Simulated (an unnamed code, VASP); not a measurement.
# RbCl in VASP and in the unnamed code

File INCAR:

```
ALGO = Normal
EDIFF = 1E-6
ENCUT = 520
GGA = PS
ISIF = 2
ISMEAR = -1
LASPH = True
LCHARG = False
LREAL = False
LWAVE = False
NBANDS = 15
NELM = 100
PREC = Accurate
SIGMA = 0.03
```

KPOINTS

```
k-points
0
Gamma
  6 6 6
```

The input POSCAR:

```
RbCl
1.0
    3.9359705100      0.0000000000      0.0000000000
    0.0000000000      3.9359705100      0.0000000000
    0.0000000000      0.0000000000      3.9359705100
Rb Cl
1 1
Direct
    0.0000000000      0.0000000000      0.0000000000
    0.5000000000      0.5000000000      0.5000000000
```

Input for the unnamed code:

```yaml
crystal:
  lattice:
    - [3.93597051, 0.0, 0.0]
    - [0.0, 3.93597051, 0.0]
    - [0.0, 0.0, 3.93597051]
  atoms:
    - { symbol: Rb, position: [0.0, 0.0, 0.0] }
    - { symbol: Cl, position: [0.5, 0.5, 0.5] }
kpoints:
  mp_grid: { grid: [6, 6, 6] }
  band_path:
    path:
      - [0.0, 0.0, 0.0]
      - [0.0, 0.5, 0.0]
      - [0.5, 0.5, 0.0]
      - [0.0, 0.0, 0.0]
      - [0.5, 0.5, 0.5]
      - [0.0, 0.5, 0.0]
      - [0.5, 0.5, 0.5]
      - [0.5, 0.5, 0.0]
    npoints: 5
scf:
  occupations: { method: fermi_dirac, width: 0.03 }
hamiltonian:
  xc: pbesol
  pseudopotentials: { kind: all_electron, lapw: { basis_error: 0.001 } }
output:
  forces: true
  stress: true
  eigenvalues: true
```

Alike in both runs: task single point; functional PBEsol; k mesh 6 × 6 × 6; occupations fermi-dirac, width 0.03 eV; no spin polarisation.

```csv
,VASP,unnamed code
version,VASP 6.6.1,unnamed code
potentials or method,"VASP PAW PBE potentials, release 64 (Rb_sv, Cl)","all-electron LAPW, scalar-relativistic"
plane-wave cutoff (eV),520,see its input
```

|  | VASP | unnamed code | unnamed code less VASP |
| --- | --- | --- | --- |
| gap on the k mesh at the Fermi level (eV) | 4.77 | 4.77 | +0.002 |
| pressure (GPa) | -0.7 | -0.7 | -0.03 |

The unnamed code ran all-electron here, so the differences hold the error of VASP's frozen core and of both bases.

Caveats: the PAW data sets were made with another functional, which shifts forces and pressure a little (VASP). A k mesh can miss the band edges.

Cost of the runs:

- unnamed code: 5.6 s of wall time on 1 thread (processor not recorded), started by `dft run input.yaml --threads 1 --pin off --max-ram 2048MiB --backend cpu --events-out ev --progress --plain --runs-dir out`.

Each time is that of a single run on a host shared with other jobs, which can slow it. A time includes anything else that the run computed. The unnamed code was a development build.
